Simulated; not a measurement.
**SrAlGeH: a single-point run**

Wanted: a converged single-point run for SrAlGeH, and a check of what comes out. The structure is shown as the input types it.

Method: density functional or hybrid calculation with the settings of its input, plane waves (as first typed).

1 further run of the same task is left out (it didn't finish).

### Step 1. The starting structure

It takes space group P3m1 (No. 156, trigonal). The conventional cell has a = 4.241 Å, b = 4.241 Å, c = 4.983 Å, α = 90.00°, β = 90.00°, γ = 120.00°. Sr (site symmetry 3m) has 3 H at 2.51 Å as nearest neighbours. Around Al (site symmetry 3m) lie 1 H at 1.73 Å. Ge (site symmetry 3m) is surrounded by 3 Al at 2.50 Å. H (site symmetry 3m) is surrounded by 1 Al at 1.73 Å.

Coordinates:

```cif
data_structure
_symmetry_space_group_name_H-M 'P 1'
_symmetry_Int_Tables_number 1
_cell_length_a 4.2413
_cell_length_b 4.2413
_cell_length_c 4.9830
_cell_angle_alpha 90.000
_cell_angle_beta 90.000
_cell_angle_gamma 120.000
_cell_volume 77.63
loop_
_atom_site_label
_atom_site_type_symbol
_atom_site_fract_x
_atom_site_fract_y
_atom_site_fract_z
_atom_site_occupancy
Sr1 Sr 0.33333 0.66667 0.00022 1
Al1 Al 0.00000 0.00000 0.45797 1
Ge1 Ge 0.66667 0.33333 0.55988 1
H1 H 0.00000 0.00000 0.11113 1
```

### Step 2. The run

The input, input.yaml:

```yaml
crystal:
  lattice:
    - [4.2412976383, 0.0, 0.0]
    - [-2.1206488191, 3.6730714998, 0.0]
    - [0.0, 0.0, 4.9829873218]
  atoms:
    - { symbol: Sr, position: [0.3333333333, 0.6666666667, 0.0002235468] }
    - { symbol: Al, position: [0.0, 0.0, 0.4579729877] }
    - { symbol: Ge, position: [0.6666666667, 0.3333333333, 0.5598753071] }
    - { symbol: H, position: [0.0, 0.0, 0.1111261584] }
kpoints:
  mp_grid: { grid: [6, 6, 2] }
hamiltonian:
  xc: hse06
scf:
  occupations: { method: fixed }
  n_extra_bands: 5
  exx: { max_outer_iter: 2 }
output:
  forces: true
  stress: true
  eigenvalues: true
```

Launch:

```
$ dft run input.yaml --threads 4 --pin off --max-ram 4608MiB --backend cpu --events-out ev --progress --plain --runs-dir out
```

**Question.** How will this run end, and is anything wrong with its input?

This run ends as converged, with warnings (stress exchange threshold loose, stress scf threshold loose). Its log warns: «output.stress: scf.convergence.dr2_threshold = 1e-7 eV (the SCF's general default) is looser than the 4e-10 eV advised for a printed stress (1e-10 eV for each atom of the ...»

Look at the input: scf.exx.max_outer_iter is 2. What could go wrong: too low a cap on iterations. It still converged here, which does not make the setting sound.

To check: delete scf.exx.max_outer_iter (the default then holds).

Of two timed runs behind this (inputs of 4 atoms), the shorter took 29 s of wall time and the longer 30 s, on 4 threads of Arm Neoverse N1. Of these: HSE06 single point, 29 s. The hosts were shared, and the program was a development build.
